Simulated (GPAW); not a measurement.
LuC2:

```
Lu C
1.0
    -1.77805    2.33675    2.43151
     1.77805   -2.33675    2.43151
     1.77805    2.33675   -2.43151
Lu C
1 2
Direct
  0.00000 0.00000 0.00000
  0.35979 0.50000 0.85979
  0.64021 0.50000 0.14022
```

The cell comes from a database or a generator and needn't be the stable form of this composition.

```yaml
Program: GPAW 26.7.0
Task: single point
Functional: PBE
Potentials_or_basis: GPAW PAW data sets (gpaw-data 1.2.1)
Cutoff: 800 eV
Basis: pw
k_mesh: 9 × 9 × 9
Occupations: fermi-dirac, width 0.05 eV
Spin: no spin polarisation
```

On this cell: pressure -0.1 GPa; largest force 0.151 eV/Å; band gap on the k mesh none (metal or under the smearing width).

The same run follows on a disturbed copy (atoms moved at random, drawn with an rms of 0.05 Å):

```xyz
3
Lattice="-1.7780 2.3368 2.4315 1.7780 -2.3368 2.4315 1.7780 2.3368 -2.4315" Properties=species:S:1:pos:R:3 pbc="T T T"
Lu    0.0139    0.0713   -0.0143
C     1.7857    1.6780   -0.0410
C     0.0645    0.6394    2.4630
```

Problem. What does the disturbed cell give?

Solution. The energy (extrapolated to zero smearing) moves by +16.3 meV/atom; pressure 1.1 GPa; largest force 0.862 eV/Å; band gap on the k mesh none (metal or under the smearing width).

Forces in eV/Å, atoms in the order of the input:
```
Lu   0.067 -0.635  0.134
C    0.105 -0.073  0.327
C   -0.172  0.707 -0.461
```

Stress tensor (GPa, compression positive):
```
 0.71  0.97  0.00
 0.97  1.23 -0.64
 0.00 -0.64  1.32
```

Caveats: one-centre terms of the f shell are cut off.

Of two timed runs behind this (PBE single point; inputs of 3 atoms), the shorter took 94 s of wall time and the longer 6.2 min, on one thread of AMD EPYC 7B13 (Zen 3) or Arm Neoverse V2. The hosts were shared with other jobs, which can slow a run.
